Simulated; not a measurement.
How far is PAW off for Ca?

```
Ca
1.0
     0.00000    2.78841    2.78841
     2.78841    0.00000    2.78841
     2.78841    2.78841    0.00000
Ca
1
Direct
  0.00000 0.00000 0.00000
```

The cell is the one relaxed in the Materials Project (mp-45), not relaxed further here; entries there can be hypothetical.

Levels of theory: DFT, r2SCAN, PAW with the program's default frozen-core files, scalar-relativistic; DFT, r2SCAN, all-electron PAW with datasets made for the crystal, scalar-relativistic; DFT, r2SCAN, all-electron LAPW, scalar-relativistic.

For PAW: a Γ-centred 13×13×13 k mesh, Fermi–Dirac smearing of 0.05 eV, cutoff 500 eV, no spin polarisation; the PAW files were made with PBE, and the program remakes their frozen cores for this functional. The crystal-made all-electron datasets (AE datasets) take a cutoff of 200 eV at this cell. LAPW targets a basis error of 0.5 meV/atom. The runs share mesh, smearing and spin set-up. Plane-wave (PAW) pressures include the program's estimate of the Pulay term.

Stress and pressure are positive in compression.

Levels count from the Fermi level.

| quantity | PAW | AE datasets | LAPW |
| --- | --- | --- | --- |
| pressure (GPa) | -0.10 | -0.10 | -0.10 |
| highest filled level at K (eV) | -23.923 | -23.933 | -23.933 |
| lowest empty level at K (eV) | 0.074 | 0.074 | 0.074 |
| highest filled level at X (eV) | -0.375 | -0.374 | -0.374 |
| lowest empty level at X (eV) | 0.772 | 0.773 | 0.773 |
| highest filled level at L (eV) | -0.306 | -0.308 | -0.308 |
| lowest empty level at L (eV) | 2.526 | 2.526 | 2.527 |

Cost: 3 timed runs behind this took 4.1 to 8.1 s of wall time each, on one thread of Intel Xeon 6975P-C (Granite Rapids). Launch command: `dft run input.yaml --threads 1 --pin off --max-ram 2048MiB --backend cpu --events-out ev --progress --plain --runs-dir out`. The hosts were shared, so the times are rough. The program was a development build.
